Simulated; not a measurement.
Runs of the program on Si. Symmetry: I4/mmm, No. 139, tetragonal system. Conventional cell: a = 3.254 Å, b = 3.254 Å, c = 2.641 Å, α = 90.00°, β = 90.00°, γ = 90.00°. Around Si (site symmetry 4/mmm) lie 10 Si at 2.64 to 2.65 Å. This isn't the form of Si at room conditions, which is diamond.

```csv
task,level,cell,cutoff (eV),points for each segment of the path,gap on the mesh (eV),pressure (GPa),relaxed volume (Å³/atom)
relaxation of cell and atoms,BLYP,relaxed,420,-,none,0.0,16.57
relaxation of cell and atoms,PBEsol+D4,relaxed,420,-,none,0.0,13.76
band structure,BLYP,as given,420,14,none,(b),-
relaxation of cell and atoms,revPBE,relaxed,420,-,none,0.0,14.65
relaxation of cell and atoms,PBEsol+D3(BJ),relaxed,420,-,none,0.0,(a)
relaxation of cell and atoms,RPBE+D3(BJ),relaxed,420,-,none,0.0,11.58
band structure,r2SCAN,as given,500,14,none,-0.1,-
```

Alike in all rows: potentials or basis built-in PAW; no spin polarisation; k mesh 13 × 13 × 13; smearing fermi-dirac 0.05 eV.

Q: Estimate the missing entries.

A: (a) 13.54; (b) 12.4.

Caveats: the PAW data sets come from PBE, with cores solved anew for the run's functional, which leaves a small shift of forces and pressure; the plane-wave basis is chosen anew once the cell has moved, so the energies of steps on either side of that aren't comparable (some runs); pairwise dispersion overbinds metals, which lowers pressure and volume (some runs); the volume moved by over 15 % (some runs).

A gap of «none» marks a metal or a gap under the smearing width.

Runs at the PBE level aren't shown here.

Wall-clock times: BLYP band structure, 1.3 s; r2SCAN band structure, 2.8 s; revPBE cell relaxation, 4.7 s; PBEsol+D3(BJ) cell relaxation, 6.2 s; RPBE+D3(BJ) cell relaxation, 6.3 s; BLYP cell relaxation, 6.9 s; PBEsol+D4 cell relaxation, 7.2 s. They ran on 2 threads of Arm Neoverse V2. The times give a sense of scale, and aren't a controlled comparison. The hosts were shared, so the times are rough. The program was a development build.
